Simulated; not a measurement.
# CsLiWO4: normal modes

The task, for CsLiWO4: relax the cell and compute the harmonic modes.

Method: DFT PBE, scalar-relativistic, plane waves, PAW.

2 further runs of the same task are left out: 2 that didn't finish.

## 1. Starting point

Symmetry: I-4, No. 82, tetragonal system. Conventional cell: a = 5.997 Å, b = 5.997 Å, c = 8.817 Å, α = 90.00°, β = 90.00°, γ = 90.00°. Cs (site symmetry -4) has 12 O at 3.32 to 3.73 Å and 4 Li at 3.72 Å as nearest neighbours. Li (site symmetry -4) has 4 O at 1.94 Å as nearest neighbours. W (site symmetry -4) is surrounded by 4 O at 1.81 Å. Around O (site symmetry 1) lie 1 W at 1.81 Å and 1 Li at 1.94 Å.

As a file:

```xyz
7
Lattice="-2.9985 2.9985 4.4084 2.9985 -2.9985 4.4084 2.9985 2.9985 -4.4084" Properties=species:S:1:pos:R:3 pbc="T T T"
Cs    0.0000    0.0000    0.0000
Li    0.0000    2.9985    2.2042
W     0.0000    0.0000    4.4084
O     0.2359    1.4687    3.3688
O     2.7626    1.5298   -1.0396
O     1.4687   -0.2359    5.4481
O     1.5298    3.2344    1.0396
```

The structure comes from the Materials Project (structure only).

## 2. A first look at the start

input.yaml

```yaml
crystal:
  lattice:
    - [-2.998535, 2.998535, 4.408438]
    - [2.998535, -2.998535, 4.408438]
    - [2.998535, 2.998535, -4.408438]
  atoms:
    - { symbol: Cs, position: [0.0, 0.0, 0.0] }
    - { symbol: Li, position: [0.75, 0.25, 0.5] }
    - { symbol: W, position: [0.5, 0.5, 0.0] }
    - { symbol: O, position: [0.626996, 0.421421, 0.284246] }
    - { symbol: O, position: [0.137175, 0.34275, 0.715754] }
    - { symbol: O, position: [0.578579, 0.862825, 0.205575] }
    - { symbol: O, position: [0.65725, 0.373004, 0.794425] }
basis:
  ecutwfc: 420
kpoints:
  mp_grid: { grid: [4, 4, 4] }
hamiltonian:
  xc: pbe
scf:
  occupations: { method: gaussian, width: 0.1 }
output:
  forces: true
  stress: true
  eigenvalues: true
```

The run is started by

```sh
$ dft run input.yaml --threads 2 --pin off --max-ram 5120MiB --backend cpu --events-out ev --progress --plain --runs-dir out
```

Standard output:

```text
[... 39 lines left out ...]
SCF 1 converged in 7 iterations: F = -18536.136353 eV  dr2 = 1.64e-8
SCF converged after 7 iterations
Free energy (F): -18536.136353 eV
Harris-Foulkes:  -18536.136353 eV  (|F-HF|=7.93e-9)
Internal energy: -18536.136353 eV  (E = F + TS)
E sigma→0 (E₀):  -18536.136353 eV
Fermi energy:    3.986543 eV
--- Per-component energies (eV) ---
  E_band       = -609.081468
  E_kinetic    = 1304.805361
  E_local      = -4637.742012  (includes V_loc(G=0)·N_el)
  E_nonlocal   = 187.924630
  E_hartree    = 1793.007976
  E_xc         = -744.341972
  E_vxc        = -751.274366  (∫ρ·V_xc dr)
  E_paw        = -14280.705281  (= ΣΔE_a)
  E_vpaw       = -298.816771  (= ΣTr[D̂ρ^β])
  E_aug_tail   = 0.009697  (compensation charges beyond the density's cutoff)
  E_ewald      = -2159.094753
  E_smearing   = -0.000000  (= −TS)
  E_closure    = -0.000000  (closes the sum)
  Σ components = -18536.136353   (vs F -18536.136353, Δ=0.00e0)
--- Forces (eV/Å), atoms counted from 1 ---
  atom   1  Cs     0.00000000    -0.00000000     0.00000000
  atom   2  Li    -0.00000000     0.00000000     0.00000000
  atom   3  W     -0.00000000     0.00000000     0.00000000
  atom   4  O     -0.11567003    -0.89601620     0.57118184
  atom   5  O      0.11567003     0.89601620     0.57118184
  atom   6  O     -0.89601620     0.11567003    -0.57118184
  atom   7  O      0.89601620    -0.11567003    -0.57118184
  max |Σ_I F_I| component: 2.22e-16 eV/Å
--- Stress (GPa, compression-positive) ---
       -2.889384       0.000009       0.000000
       -0.000009      -2.889384       0.000000
        0.000000       0.000000      -3.137291
  P = ⅓ Tr σ = -2.9720 GPa (-29.720 kbar)
--- Band table (eV; the first three rows and the last of 14) ---
  k-point 0: bands = ["-71.3447", "-40.0544", "-35.7515", "-35.7515", "-35.7438", "-17.4765", "-14.3921", "-13.8117", "-13.7780", "-13.7780", "-4.3092", "-4.3047", "-4.3047", "-1.1593", "-1.0806", "-1.0650", "-1.0381", "-1.0381", "-0.9988", "0.4847", "0.5137", "0.5137", "1.6607", "1.7377", "1.7377", "6.2338", "6.7506", "6.7779", "8.3940", "8.3940", "8.4994"]
  k-point 1: bands = ["-71.3447", "-40.0544", "-35.7515", "-35.7515", "-35.7438", "-17.4718", "-14.3601", "-13.8219", "-13.8068", "-13.7811", "-4.3292", "-4.3144", "-4.3084", "-1.3961", "-1.2485", "-1.1780", "-1.0207", "-0.9700", "-0.6412", "0.4313", "0.7641", "0.8262", "1.5001", "1.5980", "1.6341", "6.6196", "6.9194", "7.1351", "8.1318", "8.2863", "8.4186"]
  k-point 2: bands = ["-71.3447", "-40.0544", "-35.7515", "-35.7515", "-35.7438", "-17.4679", "-14.3126", "-13.8804", "-13.7983", "-13.7879", "-4.3357", "-4.3306", "-4.3260", "-1.4516", "-1.3051", "-1.2879", "-1.1623", "-0.8579", "-0.4902", "0.5588", "1.0664", "1.1256", "1.3184", "1.4415", "1.4501", "6.5858", "7.0651", "7.7233", "8.0171", "8.1603", "8.4545"]
  k-point 13: bands = ["-71.3447", "-40.0544", "-35.7515", "-35.7515", "-35.7439", "-17.4693", "-14.3278", "-13.8930", "-13.7770", "-13.7770", "-4.3397", "-4.3192", "-4.3192", "-1.5272", "-1.2346", "-1.2346", "-1.1336", "-0.9172", "-0.5820", "0.5755", "1.1054", "1.1054", "1.3242", "1.4463", "1.4463", "6.5731", "7.0421", "7.8747", "8.1557", "8.2678", "8.2678"]
```

It took 5.3 s on 2 threads of Arm Neoverse N1, shared host; peak memory 0.42 GiB.

Read-out: pressure -3.0 GPa, largest force 1.07 eV/Å, gap on this mesh 4.50 eV. 

(Continued in part 2 of 4.)
